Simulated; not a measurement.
# How much does the functional matter for the cell of Cu2HgGeS4?

The starting cell is an entry of the Crystallography Open Database (2002):

```xyz
8
Lattice="-2.7437 2.7437 5.2711 2.7437 -2.7437 5.2711 2.7437 2.7437 -5.2711" Properties=species:S:1:pos:R:3 pbc="T T T"
Cu    0.0000    2.7436    2.6356
Cu    2.7437    0.0000    2.6356
Ge    0.0000    0.0000    5.2711
Hg    0.0000    0.0000    0.0000
S     1.4700    1.4700    1.3926
S    -1.2736    1.2736    3.8785
S     1.2736    1.2736    6.6638
S     1.2736   -1.2736    3.8785
```

Atoms and cell were relaxed at zero pressure with plane-wave PAW DFT (one set of PAW datasets, made under PBE, for all functionals; 420 eV; 7×7×7 Γ-centred mesh, fermi-dirac occupations of width 0.100 eV; no spin polarisation, no spin-orbit coupling, no dispersion correction), keeping the symmetry (I-42m, No. 121).

Question: How do the functionals compare with each other and with the entry?

Answer: The relaxed conventional cells:

```json
{"functional": "LDA", "a (Å)": "5.393", "c (Å)": "10.381", "volume (Å³/atom)": "18.87", "formation energy (eV/atom)": "-0.354"}
{"functional": "PBEsol", "a (Å)": "5.454", "c (Å)": "10.471", "volume (Å³/atom)": "19.47", "formation energy (eV/atom)": "-0.331"}
{"functional": "PBE", "a (Å)": "5.559", "c (Å)": "10.640", "volume (Å³/atom)": "20.55", "formation energy (eV/atom)": "-0.296"}
{"functional": "the entry", "a (Å)": "5.487", "c (Å)": "10.542", "volume (Å³/atom)": "19.84", "formation energy (eV/atom)": "–"}
```

LDA gives the smallest volume and PBE the largest, 8.9 % more, the usual order, since LDA overbinds and PBE's gradient terms loosen the lattice. Against the entry's volume: LDA -4.9 %, PBEsol -1.9 %, PBE +3.6 %; PBEsol comes nearest. The formation energies span 0.06 eV an atom, lowest under LDA.

Caveats: each relaxation keeps the start's symmetry, so a distorted cell may lie lower; computed cells are at 0 K with fixed nuclei, while the entry holds thermal expansion, often some tenths of a per cent in volume and more in soft crystals; no spin-orbit coupling, which moves formation energies of heavy elements; formation energies are at zero smearing against the elements' usual phases under the same functional, gases as free molecules, uncorrected.

Timing: 4 timed runs behind this (inputs of 8 atoms) took 2 to 2.2 min of wall time each, on 2 threads of Arm Neoverse V1. Launch command: `dft run input.yaml --threads 2 --pin off --max-ram 5632MiB --backend cpu --events-out ev --progress --plain --runs-dir out`. The hosts were shared, so the times are rough. The program was a development build.
